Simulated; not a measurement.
Here is a calculation.

File input.yaml:

```yaml
crystal:
  lattice:
    - [3.5432, 0.0, 0.0]
    - [-1.7716, 3.0685012107, 0.0]
    - [0.0, 0.0, 5.0388]
  atoms:
    - { symbol: Pt, position: [0.0, 0.0, 0.0] }
    - { symbol: S, position: [0.6666666667, 0.3333333333, 0.773] }
    - { symbol: S, position: [0.3333333333, 0.6666666667, 0.227] }
hamiltonian:
  xc: pbe
  pseudopotentials: { kind: paw }
kpoints:
  mp_grid: { grid: [9, 9, 5] }
scf:
  occupations: { method: fermi_dirac, width: 0.05 }
output:
  forces: true
  stress: true
relax:
  f_tol: 0.01
  max_steps: 40
  cell: { stress_tol: 0.05 }
```

Potentials or basis: built-in PAW.

Launch:

```sh
$ dft run input.yaml --threads 2 --pin off --max-ram 5632MiB --backend cpu --events-out ev --progress --plain --runs-dir out
```

(1) What does it give for the band gap on the k mesh?

(2) What does it give for the relaxed volume?

(3) What does it give for the relaxed cell?

(4) Estimate the space group after relaxing (to 0.05 Å).

Results:

(1) 1.57 eV.

(2) 23.99 Å³/atom.

(3) a = 3.577 Å, b = 3.577 Å, c = 6.496 Å, α = 90.00°, β = 90.00°, γ = 120.00°.

(4) P-3m1 (No. 164).

Caveat: the volume moved by over 15 %; odd divisions of the mesh miss points on the zone boundary, where band edges often lie, so the gap on the mesh can be too wide; the plane-wave basis is chosen anew once the cell has moved, so the energies of steps on either side of that aren't comparable; spin-orbit coupling is left out, which moves the levels of the heavy elements; this functional lacks dispersion, which binds the layers, so the pressure and a relaxed spacing across them are unreliable, and here the layers came unbound; the volume moved by +31 % from the deposited cell, more than functionals usually miss.

The PBE cell relaxation behind this (3 atoms in its input) needed 19 s on 2 threads of Intel Xeon Platinum 8259CL (Skylake/Cascade Lake), with a peak memory of 0.45 GiB. The host was shared with other jobs. The program was a development build.
